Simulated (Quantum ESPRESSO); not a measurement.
Crystal: DyN.

```
Dy N
1.0
     0.00000    2.45250    2.45250
     2.45250    0.00000    2.45250
     2.45250    2.45250    0.00000
Dy N
1 1
Direct
  0.00000 0.00000 0.00000
  0.50000 0.50000 0.50000
```

Base run:

```yaml
Program: Quantum ESPRESSO 7.5
Functional: PBEsol
Potentials_or_basis: SSSP 1.3 efficiency PBE
Cutoff: 816 eV
Density_cutoff: 6531 eV
k_mesh: 9 × 9 × 9
Occupations: fermi-dirac, width 0.05 eV
Spin: collinear spin, ferromagnetic start
Starting_moments: "[5.0, 0.0] μB"
```

Its results: band gap on the k mesh none (metal or under the smearing width); pressure -9.7 GPa; net moment 5.02 μB per cell; site moments Dy +4.91; N +0.09 μB.

Question: The run is repeated on the same cell with these changes: functional from PBEsol to PBE; moments at the start from [5.0, 0.0] to [6.5, 0.0]. What comes out?

Answer: Band gap on the k mesh none (metal or under the smearing width); pressure -1.4 GPa; net moment 5.02 μB per cell; site moments Dy +4.88; N +0.07 μB.

Caveats: the magnetic or orbital state may not be the lowest; spin-orbit coupling is left out, which moves the levels of the heavy elements; without U or exact exchange the f levels are misplaced, which can close gaps and shift moments and volumes; the potentials were made for another functional, which shifts forces and pressure (some runs).

Wall times with 2 atoms in the input: PBE single point, 3.7 min on one thread of Arm Neoverse N1; PBEsol band structure, 4.3 min on 2 MPI ranks of Intel Xeon Platinum 8175M (Skylake/Cascade Lake). Each time covers all that its run computed. The hosts were shared with other jobs, which can slow a run.
